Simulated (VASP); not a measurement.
# HgS (P3_221) in VASP: relaxation of cell and atoms with PBE

Aim: the relaxation of cell and atoms of HgS with PBE.

All numbers are computed with VASP 6.6.1; they aren't measurements. Logs are shortened: lines on timing, memory, paths and dates and some standing lists are left out, and cuts for length are marked.

## Step 1: The cell of the first run

The structure is trigonal, space group P3_221 (No. 154). The conventional cell has a = 4.140 Å, b = 4.140 Å, c = 9.409 Å, α = 90.00°, β = 90.00°, γ = 120.00°. Within 3.3 Å of Hg (site symmetry 2) lie 6 S at 2.39 to 3.27 Å. S (site symmetry 2) has 6 Hg at 2.39 to 3.27 Å within 3.3 Å.

## Step 2: Relaxation of cell and atoms, PBE, non-collinear spin, zero start, spin-orbit coupling

INCAR

```
SYSTEM = HgS
ALGO = Normal ; EDIFF = 1E-7
EDIFFG = -0.001 ; ENCUT = 500
GGA = PE ; GGA_COMPAT = .FALSE.
IBRION = 2 ; ISIF = 3
ISMEAR = 0 ; KPAR = 4
LASPH = .TRUE. ; LCHARG = .FALSE.
LORBIT = 11 ; LORBMOM = .TRUE.
LREAL = .FALSE. ; LSORBIT = .TRUE.
LWAVE = .FALSE. ; MAGMOM = 0 0 0 0 0 0 0 0 0 0 0 0 0 0 0 0 0 0
NELM = 200 ; NELMIN = 4
NSW = 80 ; PREC = Accurate
SIGMA = 0.01
```

KPOINTS

```
k-points
0
G
  9 9 4
  0 0 0
```

POSCAR

```
HgS
1.0
    4.1403257704      0.0000000000      0.0000000000
   -2.0701628852      3.5856272971      0.0000000000
    0.0000000000      0.0000000000      9.4085208981
Hg S
3 3
Direct
    0.7105960355      0.0000000000      0.6666666667
    0.0000000000      0.7105960355      0.3333333333
    0.2894039645      0.2894039645      0.0000000000
    0.4995143314      0.0000000000      0.1666666667
    0.0000000000      0.4995143314      0.8333333333
    0.5004856686      0.5004856686      0.5000000000
```

Potentials or basis: VASP PAW PBE potentials, release 64 (Hg, S).

Started as:

```bash
> cat potpaw_PBE.64/Hg/POTCAR potpaw_PBE.64/S/POTCAR > POTCAR
> mpirun -np 4 vasp_ncl > vasp.out
```

OUTCAR:

```text
SYSTEM = HgS
   EDIFF = 1E-7
   EDIFFG = -0.001
   ENCUT = 500
   GGA = PE
   IBRION = 2
   ISIF = 3
   ISMEAR = 0
   LASPH = .TRUE.
   LORBIT = 11
   LREAL = .FALSE.
   LSORBIT = .TRUE.
   NELM = 200
   NELMIN = 4
   NSW = 80
   PREC = Accurate

 ion  position               nearest neighbor table
   1  0.711  0.000  0.667-   5 2.39   6 2.39   5 3.05   6 3.05   5 3.27   6 3.27   3 3.76   2 3.76

   2  0.000  0.711  0.333-   4 2.39   6 2.39   4 3.05   6 3.05   4 3.27   6 3.27   3 3.76   1 3.76

   3  0.289  0.289  0.000-   4 2.39   5 2.39   4 3.05   5 3.05   5 3.27   4 3.27   2 3.76   1 3.76

   4  0.500  0.000  0.167-   2 2.39   3 2.39   2 3.05   3 3.05   2 3.27   3 3.27
   5  0.000  0.500  0.833-   1 2.39   3 2.39   1 3.05   3 3.05   1 3.27   3 3.27
   6  0.500  0.500  0.500-   1 2.39   2 2.39   1 3.05   2 3.05   2 3.27   1 3.27

  LATTYP: Found a hexagonal cell.
 ALAT       =     4.1403257704
 C/A-ratio  =     2.2724107763

  Lattice vectors:

 A1 = (   4.1403257704,   0.0000000000,   0.0000000000)
 A2 = (  -2.0701628852,   3.5856272971,   0.0000000000)
 A3 = (   0.0000000000,   0.0000000000,   9.4085208981)

Analysis of symmetry for initial positions (statically):
=====================================================================
 Subroutine PRICEL returns:
 Original cell was already a primitive cell.

 Routine SETGRP: Setting up the symmetry group for a
 hexagonal supercell.

 Subroutine GETGRP returns: Found  6 space group operations
 (whereof  2 operations were pure point group operations)
 out of a pool of 24 trial point group operations.

The static configuration has the point symmetry C_2 .
 The point group associated with its full space group is D_3 .

Analysis of symmetry for dynamics (positions and initial velocities):
=====================================================================
 Subroutine PRICEL returns:
 Original cell was already a primitive cell.

 Routine SETGRP: Setting up the symmetry group for a
 hexagonal supercell.

 Subroutine GETGRP returns: Found  6 space group operations
 (whereof  2 operations were pure point group operations)
 out of a pool of 24 trial point group operations.

The dynamic configuration has the point symmetry C_2 .
 The point group associated with its full space group is D_3 .

Analysis of structural, dynamic, and magnetic symmetry:
=====================================================================
 Subroutine PRICEL returns:
 Original cell was already a primitive cell.

 Routine SETGRP: Setting up the symmetry group for a
 hexagonal supercell.

[... 2060 lines left out ...]

 # of ion     p       d       tot
 ----------------------------------------
  1        -0.000   0.000   0.000
  2         0.000  -0.000  -0.000
  3         0.000  -0.000  -0.000
  4        -0.000   0.000  -0.000
  5         0.000   0.000   0.000
  6         0.000   0.000   0.000
 ----------------------------------------
            0.000   0.000   0.000

 orbital moment (y)

 # of ion     p       d       tot
 ----------------------------------------
  1         0.000   0.000   0.000
  2        -0.000   0.000   0.000
  3         0.000  -0.000  -0.000
  4         0.000   0.000   0.000
  5        -0.000   0.000  -0.000
  6         0.000   0.000   0.000
 ----------------------------------------
           -0.000  -0.000  -0.000

 orbital moment (z)

 # of ion     p       d       tot
 ----------------------------------------
  1        -0.000   0.000  -0.000
  2         0.000  -0.000  -0.000
  3         0.000   0.000   0.000
  4         0.000   0.000   0.000
  5        -0.000   0.000  -0.000
  6         0.000   0.000   0.000
 ----------------------------------------
           -0.000   0.000   0.000

 Spin-Orbit-Coupling matrix elements

 Ion:    1  E_soc:     -0.5520717
 l=   1
     0.0000000    -0.0294500    -0.0210719
    -0.0294500     0.0000000    -0.0205425
    -0.0210719    -0.0205425     0.0000000
 l=   2
     0.0000000    -0.0143409     0.0000000    -0.0127693    -0.0530827
    -0.0143409     0.0000000    -0.0433054    -0.0142875    -0.0145146
     0.0000000    -0.0433054     0.0000000    -0.0391439     0.0000000
    -0.0127693    -0.0142875    -0.0391439     0.0000000    -0.0135273
    -0.0530827    -0.0145146     0.0000000    -0.0135273     0.0000000
 l=   3
     0.0000000     0.0000000     0.0000000     0.0000000     0.0000000     0.0000000     0.0000000
     0.0000000     0.0000000     0.0000000     0.0000000     0.0000000     0.0000000     0.0000000
     0.0000000     0.0000000     0.0000000     0.0000000     0.0000000     0.0000000     0.0000000
     0.0000000     0.0000000     0.0000000     0.0000000     0.0000000     0.0000000     0.0000000
[... 89 lines left out ...]
 l=   2
     0.0000000     0.0000000     0.0000000     0.0000000     0.0000000
     0.0000000     0.0000000     0.0000000     0.0000000     0.0000000
     0.0000000     0.0000000     0.0000000     0.0000000     0.0000000
     0.0000000     0.0000000     0.0000000     0.0000000     0.0000000
     0.0000000     0.0000000     0.0000000     0.0000000     0.0000000
 l=   3
     0.0000000     0.0000000     0.0000000     0.0000000     0.0000000     0.0000000     0.0000000
     0.0000000     0.0000000     0.0000000     0.0000000     0.0000000     0.0000000     0.0000000
     0.0000000     0.0000000     0.0000000     0.0000000     0.0000000     0.0000000     0.0000000
     0.0000000     0.0000000     0.0000000     0.0000000     0.0000000     0.0000000     0.0000000
     0.0000000     0.0000000     0.0000000     0.0000000     0.0000000     0.0000000     0.0000000
     0.0000000     0.0000000     0.0000000     0.0000000     0.0000000     0.0000000     0.0000000
     0.0000000     0.0000000     0.0000000     0.0000000     0.0000000     0.0000000     0.0000000

 total charge

# of ion       s       p       d       tot
------------------------------------------
    1        0.808   0.338   9.341  10.487
    2        0.808   0.338   9.341  10.487
    3        0.808   0.338   9.341  10.487
    4        1.352   2.306   0.000   3.658
    5        1.352   2.306   0.000   3.658
    6        1.352   2.306   0.000   3.658
--------------------------------------------------
tot          6.479   7.930  28.023  42.433

 magnetization (x)

# of ion       s       p       d       tot
------------------------------------------
    1        0.000   0.000   0.000   0.000
    2       -0.000  -0.000  -0.000  -0.000
    3       -0.000  -0.000  -0.000  -0.000
    4        0.000   0.000   0.000   0.000
    5       -0.000  -0.000   0.000  -0.000
    6       -0.000  -0.000   0.000  -0.000
--------------------------------------------------
tot         -0.000   0.000   0.000   0.000

 magnetization (y)

# of ion       s       p       d       tot
------------------------------------------
    1       -0.000  -0.000   0.000  -0.000
    2        0.000   0.000   0.000   0.000
    3       -0.000  -0.000  -0.000  -0.000
    4        0.000   0.000   0.000   0.000
    5        0.000   0.000   0.000   0.000
    6       -0.000  -0.000   0.000  -0.000
--------------------------------------------------
tot         -0.000   0.000   0.000   0.000

 magnetization (z)

# of ion       s       p       d       tot
------------------------------------------
    1        0.000  -0.000  -0.000   0.000
    2        0.000   0.000   0.000   0.000
    3        0.000  -0.000   0.000  -0.000
    4        0.000   0.000   0.000   0.000
    5        0.000  -0.000   0.000  -0.000
    6        0.000   0.000   0.000   0.000
--------------------------------------------------
tot          0.000  -0.000   0.000  -0.000
```

OSZICAR:

```text
N       E                     dE             d eps       ncg     rms          rms(c)
DAV:   1     0.412729514076E+03    0.41273E+03   -0.25340E+04  8576   0.151E+03
DAV:   2     0.147183588565E+02   -0.39801E+03   -0.38264E+03  9208   0.373E+02
[... 579 lines left out ...]
       N       E                     dE             d eps       ncg     rms          rms(c)
DAV:   1    -0.144918919113E+02   -0.20817E-05   -0.49738E-05  9416   0.572E-02    0.113E-02
DAV:   2    -0.144918903949E+02    0.15164E-05   -0.51448E-06  9536   0.217E-02    0.379E-03
DAV:   3    -0.144918901574E+02    0.23741E-06   -0.55933E-07  9248   0.483E-03    0.350E-03
DAV:   4    -0.144918900062E+02    0.15124E-06   -0.24375E-08  4304   0.979E-04    0.208E-03
DAV:   5    -0.144918898100E+02    0.19619E-06   -0.27456E-08  4288   0.982E-04    0.648E-04
DAV:   6    -0.144918897209E+02    0.89076E-07   -0.97886E-09  4288   0.655E-04
  57 F= -.14491890E+02 E0= -.14491890E+02  d E =-.362897E-05  mag=    -0.0000    -0.0000     0.0000
```

Run time: 1.7 h. Hardware: 4 MPI ranks of Intel Xeon 6975P-C (Granite Rapids), shared host; peak memory 1.1 GiB.

Results:

```
Free energy                                           : -14.4919 eV
Relaxed volume                                        : 28.19 Å³/atom
Relaxed cell                                          : a = 4.477 Å, b = 4.477 Å, c = 9.744 Å, α = 90.00°, β = 90.00°, γ = 120.00°
Space group after relaxing (to 0.1 Å)                 : P3_221 (No. 154)
Energy gained by relaxing                             : 35.0 meV/atom
Ionic steps                                           : 57
Pressure after relaxing                               : 0.0 GPa
Net moment                                            : 0.00 μB per cell
Valence electrons inside the program's atomic spheres : Hg 10.49; S 3.66
```

The path:
| step | energy change (eV) | largest force (eV/Å) | pressure (GPa) | volume (Å³) |
| --- | --- | --- | --- | --- |
| 1 | 0.0000 | 0.1616 | 3.85 | 139.68 |
| 3 | -0.0894 | 0.2845 | 0.11 | 147.42 |
| 5 | -0.1274 | 0.1149 | 0.13 | 150.88 |
| 7 | -0.1382 | 0.1797 | 0.27 | 153.89 |
| 9 | -0.1483 | 0.1791 | -0.71 | 158.41 |
| 11 | -0.1658 | 0.1516 | -0.53 | 160.04 |
| 13 | -0.1872 | 0.0347 | 0.54 | 167.34 |
| 15 | -0.1965 | 0.0547 | -0.03 | 166.40 |
| 17 | -0.2021 | 0.1181 | -0.33 | 169.73 |
| 19 | -0.2028 | 0.0859 | 0.44 | 172.42 |
| 21 | -0.2076 | 0.0316 | 0.02 | 171.39 |
| 23 | -0.2089 | 0.0117 | -0.03 | 171.83 |
| 25 | -0.2089 | 0.0124 | -0.02 | 171.73 |
| 27 | -0.2091 | 0.0110 | -0.03 | 171.46 |
| 29 | -0.2092 | 0.0235 | 0.03 | 170.95 |
| 31 | -0.2094 | 0.0123 | 0.02 | 170.11 |
| 33 | -0.2095 | 0.0086 | -0.06 | 170.29 |
| 35 | -0.2096 | 0.0093 | -0.03 | 170.21 |
| 37 | -0.2097 | 0.0108 | 0.01 | 170.05 |
| 39 | -0.2097 | 0.0081 | -0.02 | 170.10 |
| 41 | -0.2097 | 0.0066 | -0.03 | 170.13 |
| 43 | -0.2097 | 0.0038 | 0.00 | 169.99 |
| 45 | -0.2097 | 0.0062 | 0.00 | 169.95 |
| 47 | -0.2098 | 0.0041 | -0.01 | 169.87 |
| 49 | -0.2098 | 0.0050 | -0.02 | 169.68 |
| 51 | -0.2098 | 0.0061 | -0.01 | 169.46 |
| 53 | -0.2098 | 0.0049 | -0.02 | 169.20 |
| 55 | -0.2098 | 0.0015 | 0.01 | 169.11 |
| 57 | -0.2098 | 0.0007 | 0.00 | 169.17 |

Final structure:
```cif
data_structure
_symmetry_space_group_name_H-M 'P 1'
_symmetry_Int_Tables_number 1
_cell_length_a 4.4774
_cell_length_b 4.4774
_cell_length_c 9.7441
_cell_angle_alpha 90.000
_cell_angle_beta 90.000
_cell_angle_gamma 120.000
_cell_volume 169.17
loop_
_atom_site_label
_atom_site_type_symbol
_atom_site_fract_x
_atom_site_fract_y
_atom_site_fract_z
_atom_site_occupancy
Hg1 Hg 0.76964 0.00000 0.66667 1
Hg2 Hg 0.00000 0.76964 0.33333 1
Hg3 Hg 0.23036 0.23036 0.00000 1
S1 S 0.44626 0.00000 0.16667 1
S2 S 0.00000 0.44626 0.83333 1
S3 S 0.55374 0.55374 0.50000 1
```

Moments on the atoms (μB; x, y, z):
```
Hg  0.00 0.00 0.00
Hg  0.00 0.00 0.00
Hg  0.00 0.00 0.00
S   0.00 0.00 0.00
S   0.00 0.00 0.00
S   0.00 0.00 0.00
```

Caveat: the volume moved by over 15 % at a fixed basis, so the end points are rough.
